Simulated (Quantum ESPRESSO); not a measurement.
Crystal: SiO2.

```
Si O
1.0
    -2.47729    2.47729    3.65567
     2.47729   -2.47729    3.65567
     2.47729    2.47729   -3.65567
Si O
2 4
Direct
  0.75000 0.25000 0.50000
  0.00000 0.00000 0.00000
  0.87500 0.02821 0.65321
  0.77821 0.12500 0.15321
  0.97179 0.62500 0.84679
  0.37500 0.22179 0.34679
```

The cell comes from a database or a generator and needn't be the stable form of this composition.

| Quantity | Value |
| --- | --- |
| Program | Quantum ESPRESSO 7.5 |
| Task | Wannier functions |
| Functional | PBE |
| Potentials or basis | GBRV 1.5 PBE |
| Cutoff | 612 eV |
| Density cutoff | 4898 eV |
| k mesh | 5 × 5 × 5 |
| Occupations | fermi-dirac, width 0.05 eV |
| Spin | no spin polarisation |
| Mixing beta | 0.5 |
| Most SCF iterations | 120 |
| SCF threshold | 1.2e-09 Ry |
| k mesh for the Wannier functions | 5 × 5 × 5 |

Start: SCDM with an erfc weight, μ = 7.0 eV over the reference level, σ = 3.0 eV, one function for each orbital of the shells Si sp, O sp; the lowest 4 bands are left out. The reference level is the Fermi level, or the middle of the gap.

Q: With SCDM with an erfc weight, how many functions result, how localised are they, and how well do they interpolate the bands?

A: 24 functions with spreads from 0.69 to 8.55 Å², 57.7 Å² in all; they miss the direct bands by 5 meV (root mean square).

Wannier functions:
| function | nearest atom | distance (Å) | spread (Å²) | on-site energy from the reference level (eV) |
| --- | --- | --- | --- | --- |
| 1 | 4 O | 0.06 | 0.70 | -3.48 |
| 2 | 5 O | 0.06 | 0.70 | -3.46 |
| 3 | 3 O | 0.06 | 0.70 | -3.48 |
| 4 | 6 O | 0.06 | 0.71 | -3.47 |
| 5 | 3 O | 0.02 | 0.69 | -3.25 |
| 6 | 6 O | 0.02 | 0.69 | -3.26 |
| 7 | 4 O | 0.02 | 0.69 | -3.25 |
| 8 | 5 O | 0.02 | 0.69 | -3.25 |
| 9 | 3 O | 0.03 | 0.79 | -6.26 |
| 10 | 4 O | 0.03 | 0.80 | -6.26 |
| 11 | 6 O | 0.03 | 0.79 | -6.27 |
| 12 | 5 O | 0.03 | 0.79 | -6.27 |
| 13 | 6 O | 1.95 | 8.09 | 9.44 |
| 14 | 3 O | 2.12 | 8.05 | 9.37 |
| 15 | 5 O | 2.06 | 7.45 | 9.20 |
| 16 | 4 O | 1.96 | 8.55 | 9.62 |
| 17 | 2 Si | 0.95 | 2.15 | 6.25 |
| 18 | 2 Si | 0.97 | 2.08 | 6.23 |
| 19 | 2 Si | 0.99 | 2.07 | 6.23 |
| 20 | 2 Si | 0.96 | 2.18 | 6.26 |
| 21 | 1 Si | 0.98 | 2.05 | 6.23 |
| 22 | 1 Si | 0.98 | 2.05 | 6.22 |
| 23 | 1 Si | 0.97 | 2.14 | 6.22 |
| 24 | 1 Si | 0.96 | 2.08 | 6.20 |

Parts of the spread (Å²): invariant 40.81, diagonal 1.574, off-diagonal 15.33, total 57.71. Against the direct bands the interpolation misses by 5 meV (root mean square) and 22 meV at most, for states up to 1 eV over the reference level.

Timing: the Quantum ESPRESSO run behind this (6 atoms in its input) took 15 min of wall time on one thread of Arm Neoverse V1. The host was shared, so the time is rough.
